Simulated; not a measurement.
## SnTe in 5 structures

5 cells of SnTe were relaxed with r2SCAN. Computed values for non-magnetic cells; some structures come from databases, others from prototypes and may be hypothetical.

- CsCl type: space group Pm-3m (No. 221), cubic; a = 3.892 Å in the conventional setting, 29.47 Å³ an atom. Around Sn lie 8 Te at 3.37 Å; around Te lie 8 Sn at 3.37 Å.
- h-MgO type: the symmetry is P6_3/mmc (No. 194, hexagonal); a = 5.388 Å, c = 6.424 Å in the conventional setting, 40.37 Å³ an atom. Around Sn lie 5 Te at 3.11–3.21 Å; around Te lie 5 Sn at 3.11–3.21 Å.
- NiAs type: the symmetry is P6_3/mmc (No. 194, hexagonal); conventional cell a = 4.394 Å, c = 7.870 Å, 32.90 Å³ an atom. Around Sn lie 6 Te at 3.21 Å; around Te lie 6 Sn at 3.21 Å.
- rocksalt: it is cubic, Fm-3m (No. 225); conventional cell a = 6.379 Å, 32.44 Å³ an atom. Sn has 6 Te at 3.19 Å; Te has 6 Sn at 3.19 Å.
- rhombohedral GeTe sites, R3m: space group R3m (No. 160), trigonal; conventional cell a = 4.490 Å, c = 11.378 Å, 33.11 Å³ an atom. Around Sn lie 6 Te at 3.05–3.39 Å; around Te lie 6 Sn at 3.05–3.39 Å.

Energies are counted from the lowest cell, each relaxed with the functional named (k spacing about 0.3 1/Å); gaps are on the r2SCAN cells (d direct, i indirect).

| structure | space group | volume (Å³/atom) | E, r2SCAN (meV/atom) | E, PBE (meV/atom) | gap, PBE (eV) | gap, r2SCAN (eV) |
| --- | --- | --- | --- | --- | --- | --- |
| CsCl type | Pm-3m | 29.47 | 313 | 244 | none (overlap 1.80) | none (overlap 1.77) |
| h-MgO type | P6_3/mmc | 40.37 | 157 | 120 | 0.45 d (H) | 0.51 i (H → Γ–M (0.33)) |
| NiAs type | P6_3/mmc | 32.90 | 63 | 52 | none (overlap 0.69) | none (overlap 0.64) |
| rocksalt | Fm-3m | 32.44 | 5 | 4 | 0.01 d (L) | 0.15 d (L) |
| rhombohedral GeTe sites, R3m | R3m | 33.11 | 0 | 0 | 0.35 d (L) | 0.44 d (L) |

Among these cells the lowest with r2SCAN is rhombohedral GeTe sites, R3m, 5 meV an atom below the next, rocksalt. Other structures, not computed here, could lie lower. PBE agrees on the lowest cell. The start from another database entry ended in the same structure as one of these cells.

Against rhombohedral GeTe sites, R3m (r2SCAN gap 0.44 eV): h-MgO type +0.07 eV at +22.0 % volume; rocksalt -0.29 eV at -2.0 % volume.

No spin-orbit coupling is included; it can move band edges with weight on the heavy atoms by tenths of an eV.

Where bands overlap the cell is a metal at that level, and these k meshes limit energies, forces and stress.

Where an edge lies off the special points, it is a point of the mesh or the k point where a search put PBE's edge or least direct gap, reused for the other functionals, whose own edges may lie a little apart.

Timing: 24 timed runs behind this (inputs of 2 to 4 atoms) took 0.84 s to 2.8 min of wall time each (median 10 s), on 2 to 4 threads of various AMD EPYC, Arm Neoverse and Intel Xeon processors (where recorded). For example: PBE band structure (6 runs), 0.84 to 16 s each; r2SCAN single point (5 runs), 1.4 to 18 s each; PBE relaxation (6 runs), 1.9 to 53 s each; r2SCAN relaxation (6 runs), 2.8 to 44 s each. This isn't a like-for-like benchmark. Some hosts were shared, so the times are rough. The program was a development build.
